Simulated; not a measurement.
**BaSn5 (P6/mmm): equation of state**

The task here is to estimate one member of a computed series from the others.

Method: DFT r²SCAN, scalar-relativistic, plane waves, PAW.

**The starting structure**

Symmetry: P6/mmm, No. 191, hexagonal system. Conventional cell: a = 5.411 Å, b = 5.411 Å, c = 7.218 Å, α = 90.00°, β = 90.00°, γ = 120.00°. Around Ba (site symmetry 6/mmm) lie 14 Sn at 3.61 to 3.78 Å. Sn (site symmetry 3m) has 4 Sn at 2.96 to 3.12 Å as nearest neighbours. Sn (site symmetry 6/mmm) is surrounded by 12 Sn at 3.46 Å and 2 Ba at 3.61 Å.

Structure file:

```cif
data_structure
_symmetry_space_group_name_H-M 'P 1'
_symmetry_Int_Tables_number 1
_cell_length_a 5.4114
_cell_length_b 5.4114
_cell_length_c 7.2180
_cell_angle_alpha 90.000
_cell_angle_beta 90.000
_cell_angle_gamma 120.000
_cell_volume 183.05
loop_
_atom_site_label
_atom_site_type_symbol
_atom_site_fract_x
_atom_site_fract_y
_atom_site_fract_z
_atom_site_occupancy
Ba1 Ba 0.00000 0.00000 0.50000 1
Sn1 Sn 0.66667 0.33333 0.79502 1
Sn2 Sn 0.00000 0.00000 0.00000 1
Sn3 Sn 0.66667 0.33333 0.20498 1
Sn4 Sn 0.33333 0.66667 0.20498 1
Sn5 Sn 0.33333 0.66667 0.79502 1
```

An earlier run at r²SCAN left this cell at 30.508 Å³/atom and -0.02 GPa (8×8×6 mesh).

Volume factors to run: 0.980, 1.020, 0.960, 1.040.

The first run:

input.yaml reads:

```yaml
crystal:
  lattice:
    - [5.3751258124, 0.0, 0.0]
    - [-2.6875629062, 4.6549955021, 0.0]
    - [0.0, 0.0, 7.1695088482]
  atoms:
    - { symbol: Ba, position: [0.0, 0.0, 0.5] }
    - { symbol: Sn, position: [0.6666666667, 0.3333333333, 0.7950196447] }
    - { symbol: Sn, position: [0.0, 0.0, 0.0] }
    - { symbol: Sn, position: [0.6666666667, 0.3333333333, 0.2049803553] }
    - { symbol: Sn, position: [0.3333333333, 0.6666666667, 0.2049803553] }
    - { symbol: Sn, position: [0.3333333333, 0.6666666667, 0.7950196447] }
basis:
  ecutwfc: 500
  ecutrho_ratio: 4
kpoints:
  mp_grid: { grid: [8, 8, 6] }
hamiltonian:
  xc: r2scan
scf:
  occupations: { method: gaussian, width: 0.05 }
output:
  forces: true
  stress: true
  eigenvalues: true
relax:
  f_tol: 0.01
  max_steps: 40
  cell: { stress_tol: 0.1, fix: [volume] }
```

The run is started by

```
dft run input.yaml --threads 4 --pin off --max-ram 10240MiB --backend cpu --events-out ev --progress --plain --runs-dir out
```

Steps of the session up to this table: Scaling the volume by 0.980; At 1.020 of the relaxed volume; Volume × 0.960; At 1.040 of the relaxed volume.

One of the session's tables, all rows but one given; the rest of the session is left out.

It belongs to the step «The fit». 

| volume (Å³/atom) | energy (meV/atom) | pressure (GPa) |
| --- | --- | --- |
| 29.288 | 5.58 | 1.58 |
| 29.898 | 1.24 | 0.72 |
| 30.508 | 0.00 | -0.02 |
| 31.119 | ? | ? |
| 31.729 | 5.73 | -1.40 |

Estimate the missing values for volume (Å³/atom) = 31.119.

Worked estimate for «energy (meV/atom)». A straight line through the neighbours (30.508, 0.00) and (31.729, 5.73) gives 0.00 + (5.73 − 0.00) × (31.119 − 30.508) / (31.729 − 30.508) = 2.87; a parabola fitted to 3 rows on both sides gives 1.50.

As computed: energy (meV/atom): 1.55; pressure (GPa): -0.77. In «energy (meV/atom)» the line misses by +1.32 and the parabola by -0.05.

Wall times with 6 atoms in the input, where recorded: r2SCAN fixed-volume relaxation (4 runs), 54 to 67 s each; r2SCAN single point, 81 s. They ran on 4 threads of Intel Xeon at 2.7 GHz. This isn't a like-for-like benchmark. The hosts were shared with other jobs. The program was a development build.
